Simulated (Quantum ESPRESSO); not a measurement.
ReSe2 under changes of volume

One of the cells (20.683 Å³/atom); the others are scaled copies at fixed shape and fractional positions:

```
CELL_PARAMETERS angstrom
6.60650 0.00000 0.00000
-3.25054 5.88107 0.00000
-1.73319 -1.20207 6.38798
ATOMIC_POSITIONS crystal
Re 0.25260 0.69730 0.50570
Re 0.74740 0.30270 0.49430
Re 0.69620 0.69800 0.50630
Re 0.30380 0.30200 0.49370
Se 0.01070 0.87790 0.29110
Se 0.98930 0.12210 0.70890
Se 0.01700 0.63800 0.77800
Se 0.98300 0.36200 0.22200
Se 0.51250 0.64000 0.77720
Se 0.48750 0.36000 0.22280
Se 0.51070 0.87790 0.29110
Se 0.48930 0.12210 0.70890
```

- Program: Quantum ESPRESSO 7.5
- Functional: PBE
- Potentials or basis: SSSP 1.3 efficiency PBE
- Cutoff: 748 eV
- Density cutoff: 5987 eV
- k mesh: 3 × 3 × 2
- Occupations: fermi-dirac, width 0.05 eV
- Spin: no spin polarisation

```csv
volume (Å³/atom),energy over the lowest point (meV/atom),pressure (GPa),gap on the mesh (eV),largest force (eV/Å)
19.442,122.01,18.6,0.80,4.744
19.856,79.10,14.4,0.79,4.104
20.269,46.52,10.6,0.77,3.517
20.683,?,?,?,?
21.096,8.22,4.2,0.74,2.489
21.510,0.74,1.4,0.73,2.049
21.924,0.00,-1.0,0.72,1.662
```

Task: What does the run at 20.683 Å³/atom give?

Result: Energy over the lowest point 23.21 meV/atom; pressure 7.2 GPa; gap on the mesh 0.76 eV; largest force 2.979 eV/Å.

Worked out: A Birch-Murnaghan fit of order 3 (a polynomial in V^(-2/3)) to the other rows has its minimum at 21.76 Å³/atom with B0 = V·E''(V) = 129 GPa and B' = 4.5 at fixed shape and positions, which overstates the stiffness. It gives 23.19 meV/atom at 20.683 Å³/atom, against the run's 23.21, and -dE/dV = 7.4 GPa, against 7.2. A straight line through the other rows of the gap, of slope -0.696 eV per unit of ln V, gives 0.76 eV, against the run's 0.76.

Energies are extrapolated to zero smearing.

Caveats: all runs use coarse meshes; spin-orbit coupling is left out, which moves the levels of the heavy elements; an odd mesh through Γ misses points on the zone boundary, where band edges often lie; forces of over 1 eV/Å show positions far from the minimum, so gaps and moduli don't describe the material at rest.

Cost: 7 timed runs behind this (PBE single point; inputs of 12 atoms) needed 4.1 to 4.5 min of wall time each (median 4.5 min), on 2 MPI ranks of Arm Neoverse V1. Launch command: `OMP_NUM_THREADS=1 mpirun -n 2 pw.x -in pw.in > pw.out`. The hosts were shared with other jobs, which can slow a run.
